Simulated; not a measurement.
**Ti2O: convergence and cost**

The task here is to estimate one member of a computed series from the others.

Method: DFT PBE, scalar-relativistic, plane waves, PAW.

### The structure to begin with

It takes space group P-3m1 (No. 164, trigonal). The conventional cell has a = 2.919 Å, b = 2.919 Å, c = 4.713 Å, α = 90.00°, β = 90.00°, γ = 120.00°. Around Ti (site symmetry 3m) lie 3 O at 2.14 Å. Around O (site symmetry -3m) lie 6 Ti at 2.14 Å.

Structure file:

```cif
data_structure
_symmetry_space_group_name_H-M 'P-3m1'
_symmetry_Int_Tables_number 164
_cell_length_a 2.9194
_cell_length_b 2.9194
_cell_length_c 4.7130
_cell_angle_alpha 90.000
_cell_angle_beta 90.000
_cell_angle_gamma 120.000
_cell_volume 34.79
loop_
_atom_site_label
_atom_site_type_symbol
_atom_site_symmetry_multiplicity
_atom_site_Wyckoff_symbol
_atom_site_fract_x
_atom_site_fract_y
_atom_site_fract_z
_atom_site_occupancy
Ti1 Ti 2 d 0.66667 0.33333 0.27874 1
O1 O 1 a 0.00000 0.00000 0.00000 1
```

The structure comes from the Crystallography Open Database; it is used as listed.

### The base input

The input, input.yaml:

```yaml
crystal:
  lattice:
    - [2.9193980238, 0.0, 0.0]
    - [-1.4596990119, 2.5282728524, 0.0]
    - [0.0, 0.0, 4.713]
  atoms:
    - { symbol: Ti, position: [0.6666666667, 0.3333333333, 0.27874] }
    - { symbol: Ti, position: [0.3333333333, 0.6666666667, 0.72126] }
    - { symbol: O, position: [0.0, 0.0, 0.0] }
basis:
  ecutwfc: 420
kpoints:
  mp_grid: { grid: [18, 18, 10] }
hamiltonian:
  xc: pbe
scf:
  occupations: { method: gaussian, width: 0.1 }
output:
  forces: true
  stress: true
  eigenvalues: true
  populations: true
  write_density: true
  write_potential: true
  elf: true
  volumetric_format: npy
```

Its results, from an earlier run: -1856.5239 eV/atom at zero smearing, pressure 11.89 GPa, largest force 1.108 eV/Å, no gap on the mesh, in 7 SCF cycles and 20 s.

Set-up of the first run:

The input, input.yaml:

```yaml
crystal:
  lattice:
    - [2.9193980238, 0.0, 0.0]
    - [-1.4596990119, 2.5282728524, 0.0]
    - [0.0, 0.0, 4.713]
  atoms:
    - { symbol: Ti, position: [0.6666666667, 0.3333333333, 0.27874] }
    - { symbol: Ti, position: [0.3333333333, 0.6666666667, 0.72126] }
    - { symbol: O, position: [0.0, 0.0, 0.0] }
basis:
  ecutwfc: 420
kpoints:
  mp_grid: { grid: [1, 1, 1] }
hamiltonian:
  xc: pbe
scf:
  occupations: { method: gaussian, width: 0.1 }
output:
  forces: true
  stress: true
  eigenvalues: true
```

The run is started by

```
> dft run input.yaml --threads 1 --pin off --max-ram 2560MiB --backend cpu --events-out ev --progress --plain --runs-dir out
```

Among the steps run: K-point mesh: 1×1×1; K-point mesh: 3×3×2; K-point mesh: 6×6×2; K-point mesh: 6×6×4; K-point mesh: 12×12×6; K-point mesh: 12×12×8; K-point mesh set to 18×18×8; K-point mesh set to 24×24×12; K-point mesh: 24×24×14; K-point mesh: 30×30×16.

One table of the session follows, with a row left open; its other results are not shown here.

It belongs to the step «What the k-point mesh changes». 

| mesh | ΔE (meV/atom) | pressure (GPa) | largest change of a force component (eV/Å) |
| --- | --- | --- | --- |
| 1×1×1 | 2010 | 74.50 | 0.229 |
| 3×3×2 | 31.7 | 13.09 | 0.138 |
| 6×6×2 | -7.63 | 11.52 | 0.010 |
| 6×6×4 | 3.63 | 11.96 | 0.075 |
| 12×12×6 | 0.05 | 11.87 | 0.010 |
| 12×12×8 | -0.22 | 11.90 | 0.002 |
| 18×18×8 | -0.02 | 11.90 | 0.001 |
| 18×18×10 | 0.05 | 11.89 | 0.003 |
| 24×24×12 | -0.01 | 11.90 | 0.000 |
| 24×24×14 | ? | ? | ? |
| 30×30×16 | 0.00 | 11.89 | 0.000 |

Estimate the missing values for 24×24×14.

**Answer.** ΔE (meV/atom): 0.03; pressure (GPa): 11.90; largest change of a force component (eV/Å): 0.000. In the column «ΔE (meV/atom)» it lies between 30×30×16 (0.00) and 12×12×6 (0.05).

Limits of these values: The error changes sign along the series, since a k mesh isn't variational, and a metal needs dense meshes to resolve its Fermi surface. The listed cell is far from this method's equilibrium (11.9 GPa, forces up to 1.11 eV/Å), so its values are not those of the relaxed crystal. Spin polarisation is off in the runs that give these values; a magnetic solution could lie lower.

Run times: 11 of the runs behind this (PBE single point; inputs of 3 atoms) took 1.1 to 84 s of wall time each (median 8.4 s), on one thread of Arm Neoverse V1 or Intel Xeon at 2.5 GHz (Skylake/Cascade Lake). The hosts were shared, so the times are rough. The program was a development build.
